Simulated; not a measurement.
Debugging a single point of GaSb (distorted cell) (the Python package of the program (0.2.0)).

The script reads `gasb.xyz`:
```text
2
Lattice="-2.74804 2.75726 1.56376 2.75409 -2.7714 1.59869 2.76276 2.78612 -1.58823" Properties=species:S:1:pos:R:3 pbc="T T T"
Ga    2.75822896    0.00264516    0.79834273
Sb    2.74650096    2.77498155    1.55904802
```

The script, `gasb_scf.py`:
```python
from collections import Counter

import dft as az
import numpy as np

gasb = az.Crystal.from_extxyz("gasb.xyz")

calc = gasb.calculation()
calc = calc.basis(470).occupations("fixed")
calc = calc.pseudopotentials("paw")
calc = calc.kpoints(length=10)
calc = calc.functional(az.Functional.LDA)
calc = calc.compute(density_of_states={"energy_step": 0.1, "method": "tetrahedron", "nscf_kmesh_spacing": 0.3}, band_table=True)
result = calc.run(threads=1, pin="off")
r = result.report

for key in ("converged", "n_iterations", "n_electrons", "n_kpoints", "n_pw", "n_symmetry_ops", "free_energy_ev", "fermi_energy_ev"):
    print(f"{key:18s} {r[key]}")

dos = result.density_of_states()
energy = np.asarray(dos.energies_ev) - dos.fermi_ev
top = min(levels[-1] for levels in r["eigenvalues_ev"]) - dos.fermi_ev  # the computed bands end here
for spin, channel in enumerate(dos.channels):
    g = np.asarray(channel.g_bin_mean_per_ev)
    peak = np.where(np.abs(energy) < 8, g, 0).argmax()
    print(f"channel {spin}: g(E_F) = {np.interp(0.0, energy, g):.3f} states/eV, highest peak within 8 eV {g[peak]:.2f} at {energy[peak]:.2f} eV")
grid = np.arange(-10, min(4, top), 0.25)
columns = [grid] + [np.interp(grid, energy, ch.g_bin_mean_per_ev) for ch in dos.channels]
np.savetxt("dos_gasb.dat", np.column_stack(columns), fmt="%.3f", header="E-EF (eV), states/eV by channel")

told = Counter((n["data"]["severity"], n["data"]["kind"]) for n in result.notices if n["event"] == "notice")
for (severity, kind), count in sorted(told.items()):
    print(f"{severity:8s} {kind} x{count}")
```

Output of `python gasb_scf.py`:
```text
RunWarning: iter 1: σ=0 fill of 14 bands saw a band overlap (occupied 11.2961 eV > unoccupied 8.0627 eV) — on an unconverged iterate often a transient of an unconverged empty band; one that stands at [...]
RunWarning: the bands overlap at the fill by count (14 filled at each k-point of a channel): the highest filled level, 11.282613 eV at k-index 24, stands 3.1683 eV over the lowest empty one, 8.114303 [...]
RunWarning: the bands of the NSCF analysis pass on 196 k-points overlap at the fill by count (14 filled at each k-point of a channel): the highest filled level, 11.348557 eV at k-index 3, stands [...]
converged          True
n_iterations       7
n_electrons        28.0
n_kpoints          26
n_pw               1141
n_symmetry_ops     1
free_energy_ev     -10042.056947259534
fermi_energy_ev    11.282613294160704
channel 0: g(E_F) = 0.865 states/eV, highest peak within 8 eV 1.80 at 3.10 eV
audit    band_cg_iterations x1
audit    preconditioner_resolved x1
warning  band_overlap_at_count x2
warning  metallic_iterate x1
```
(Warnings from the package without file and line, shortened.)

No error stopped it. What is wrong with the input all the same?

The fault: fixed occupations, though the bands overlap at this level of theory. Mended:

```diff
--- before
+++ after
@@ -8,3 +8,3 @@
 calc = gasb.calculation()
-calc = calc.basis(470).occupations("fixed")
+calc = calc.basis(470).occupations("fermi_dirac", width=0.1)
 calc = calc.pseudopotentials("paw")
```

With that change:

```console
$ python gasb_scf.py
converged          True
n_iterations       7
n_electrons        28.0
n_kpoints          26
n_pw               1141
n_symmetry_ops     1
free_energy_ev     -10042.642251202938
fermi_energy_ev    9.459264071105952
channel 0: g(E_F) = 0.934 states/eV, highest peak within 8 eV 1.79 at 4.95 eV
audit    band_cg_iterations x1
audit    preconditioner_resolved x1
```

It writes `dos_gasb.dat`:
```text
# E-EF (eV), states/eV by channel
-10.000 0.668
-9.750 0.673
-9.500 0.649
-9.250 0.590
-9.000 0.563
-8.750 0.586
-8.500 0.794
-8.250 0.768
-8.000 0.030
-7.750 0.063
-7.500 0.192
-7.250 0.291
-7.000 0.369
-6.750 0.486
-6.500 0.626
-6.250 0.625
-6.000 0.605
-5.750 0.639
-5.500 0.785
-5.250 1.307
-5.000 0.595
-4.750 0.428
-4.500 0.380
-4.250 0.379
-4.000 0.395
-3.750 0.641
-3.500 1.046
-3.250 0.994
-3.000 0.938
-2.750 0.856
-2.500 0.837
-2.250 0.880
-2.000 1.063
-1.750 1.369
-1.500 1.615
-1.250 1.291
-1.000 0.960
-0.750 0.890
-0.500 0.855
-0.250 0.919
0.000 0.934
0.250 0.895
0.500 0.851
0.750 0.831
1.000 0.973
1.250 0.793
1.500 0.782
1.750 0.857
2.000 0.907
2.250 1.082
2.500 1.178
2.750 1.279
3.000 1.126
3.250 0.925
3.500 1.051
3.750 1.071
```

Absolute energies stand on the zero of these potentials, so only differences at equal settings mean something. A total without «per atom» is that of the cell as typed. For a metal this mesh is far too coarse, so the numbers only illustrate the procedure. The zero of the levels is a convention of the potentials, so an absolute Fermi energy is no work function. The cell is a database structure, distorted on purpose. The computed bands are complete only to about 4.0 eV above the Fermi level; beyond that the density of states is undercounted. Finished in 9.5 s on 1 thread of Arm Neoverse V1 (shared host), peak memory 0.42 GiB.
